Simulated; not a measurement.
(100) slab cut from the bulk of WC, 15 Å of vacuum:

```xyz
10
Lattice="2.8276 0.0000 0.0000 0.0000 2.8984 0.0000 0.0000 0.0000 25.8771" Properties=species:S:1:pos:R:3 pbc="T T T"
C     1.4138    0.0000    7.5000
W     0.0000    1.4492    8.3367
C     1.4138    1.4492   10.0101
W     0.0000    0.0000   10.8468
C     1.4138    0.0000   12.5202
W     0.0000    1.4492   13.3569
C     1.4138    1.4492   15.0303
W     0.0000    0.0000   15.8670
C     1.4138    0.0000   17.5404
W     0.0000    1.4492   18.3771
```

Level of theory: DFT PBEsol, scalar-relativistic, plane waves, PAW. Settings: cutoff 420 eV, Γ-centred mesh 12×12×1 on the computed 10-atom cell, Gaussian smearing of 0.10 eV; no spin polarisation. A dipole correction removes the field between periodic images along c.

This base run converges in 11 iterations with a largest force of 2.629 eV/Å and a work function of 5.39 eV on the top face.

One setting at a time is then changed, some of them on purpose to poor values; changes count from the base run, energies are extrapolated to zero smearing, γ keeps the base's bulk energy, atoms stay where they are, a change of functional drops any dispersion correction, and risky runs are capped at 50 to 100 iterations.

(1) What does each change do? field of 0.1 V/Å along c; cutoff 200 eV; field of -0.3 V/Å along c; the slab thinned to 4 atoms (same faces, atoms at the bulk's places); at most 2 SCF iterations; functional r2SCAN (500 eV); the slab thickened to 14 atoms (same faces, atoms at the bulk's places).

Spin-orbit coupling is left out, which matters for the bands of heavy elements. In some of the runs (cutoff 200) charge leaks into the vacuum, so their work functions can be off.

## Answers

(1)
```tsv
change	outcome	SCF iterations	ΔE (meV/atom)	Δγ (J/m²)	Δφ top (eV)	largest force (eV/Å)	largest change of a force (eV/Å)
field of 0.1 V/Å along c	converged	13	-0.6			2.619	0.010
cutoff 200 eV	converged with warnings	10	+2543.8		+0.10	2.966	0.337
field of -0.3 V/Å along c	converged	13	-2.0			2.657	0.028
the slab thinned to 4 atoms (same faces, atoms at the bulk's places)	converged	8	+669.3	+0.007	+0.03	2.445	
at most 2 SCF iterations	not converged	2					
functional r2SCAN (500 eV)	converged	12			+0.03	2.744	0.157
the slab thickened to 14 atoms (same faces, atoms at the bulk's places)	converged	12	-126.8	+0.005	0.00	2.637
```

Cost: 8 runs of about 8.2 core-minutes in all, on Intel Xeon Platinum 8375C (Ice Lake) (shared hosts).